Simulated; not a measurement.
YbP:

```
Yb P
1.0
     0.00000    2.77575    2.77575
     2.77575    0.00000    2.77575
     2.77575    2.77575    0.00000
Yb P
1 1
Direct
  0.50000 0.50000 0.50000
  0.00000 0.00000 0.00000
```

Base run:

* Program: an electronic-structure code
* Functional: LDA
* Potentials or basis: all-electron LAPW, scalar-relativistic
* Cutoff: 241 eV
* Density cutoff: 964 eV
* Basis error allowed: 0.001 eV/atom
* k mesh: 8 × 8 × 8
* Occupations: fermi-dirac, width 0.05 eV
* Spin: collinear spin, ferromagnetic start
* Starting moments: [1.0, 0.0] μB

Its results: pressure -3.9 GPa.

Task: The run is repeated on the same cell with these changes: functional from LDA to PBEsol; spin from collinear spin, ferromagnetic start to no spin polarisation. What comes out?

Result: Pressure -1.3 GPa.

Several settings changed at once, so the effect can't be laid on one alone.

Caveats: an open f shell can end in a state above the lowest.

Not every run made on this cell is shown here.

Time and hardware: of two timed runs behind this (inputs of 2 atoms), the shorter took 8.9 s of wall time and the longer 29 s, on 2 threads of Arm Neoverse V1 or Intel Xeon Platinum 8259CL (Skylake/Cascade Lake). The hosts were shared, so the times are rough. The program was a development build.
